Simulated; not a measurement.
## Candidates for a gate dielectric

Plane-wave DFT, LDA, scalar-relativistic PAW potentials, cutoff 420 eV, no spin-orbit coupling; no spin polarisation. Relaxed crystals; ε∞, Born charges and zone-centre modes by linear response, the static permittivity ε0 as ε∞ plus the sum over polar modes (harmonic, 0 K, means of the diagonal; stability checked at Γ only), gaps on the k mesh. A strong mode gives over 5 % of ε0 − ε∞. A star marks a structure that wasn't matched here to a measured phase, so it may never have been made and needn't be stable; unstarred phases aren't always the most stable ones.

```csv
crystal,k mesh,gap (eV),ε∞,largest Born charge (e),lowest strong polar mode (cm⁻¹),ε0
YOF (R-3m),6×6×6,4.96,3.50,3.71,242,12.1
Al₃GaN₄ (P-43m)*,6×6×6,3.38,4.80,2.57,528,8.7
Al₂O₃ (R-3c),6×6×6,6.43,3.23,2.95,395,10.0
CaF₂ (Fm-3m),8×8×8,7.38,2.37,2.38,278,7.3
```

The lattice part ε0 − ε∞ is a sum over polar modes of terms that go as (mode charge)²/(Mω² V), with M the moving mass and V the cell volume. Mω² is the mode's spring constant, so weak springs, large Born charges and dense packing raise it. It is largest in YOF (R-3m) (8.6), which also has the lowest strong polar mode.

How thick may each film be at an equivalent oxide thickness of 1 nm, and which holds back direct tunnelling best?

A film of permittivity κ = ε0 and thickness t has the capacitance of SiO₂ (κ = 3.9) of thickness t × 3.9/κ, so t = κ/3.9 nm: YOF (R-3m) 3.1 nm, Al₃GaN₄ (P-43m)* 2.2 nm, Al₂O₃ (R-3c) 2.6 nm, CaF₂ (Fm-3m) 1.9 nm. The tunnelling current falls as exp(−2t√(2m*Φ)/ħ), so at fixed capacitance the exponent goes as κ√(m*Φ). Band offsets and tunnelling masses weren't computed; with a barrier in proportion to the gap and equal masses the measure is κ√E_g: YOF (R-3m) 27, Al₂O₃ (R-3c) 25, CaF₂ (Fm-3m) 20, Al₃GaN₄ (P-43m)* 16. By it YOF (R-3m) and Al₂O₃ (R-3c) lead, within 10 % of each other and too close to part. A real choice also needs offsets of over 1 eV to both bands of the channel, stability against it, and few traps; Kohn–Sham gaps are too small and ε∞ somewhat too large, and films are often amorphous or of another phase.

Cost: about 12 core-minutes for the runs cited, on AMD EPYC 9R45 (Zen 5), Intel Xeon Processor @ 2.70GHz, Intel Xeon Platinum 8259CL (Skylake/Cascade Lake) and other processors (shared hosts).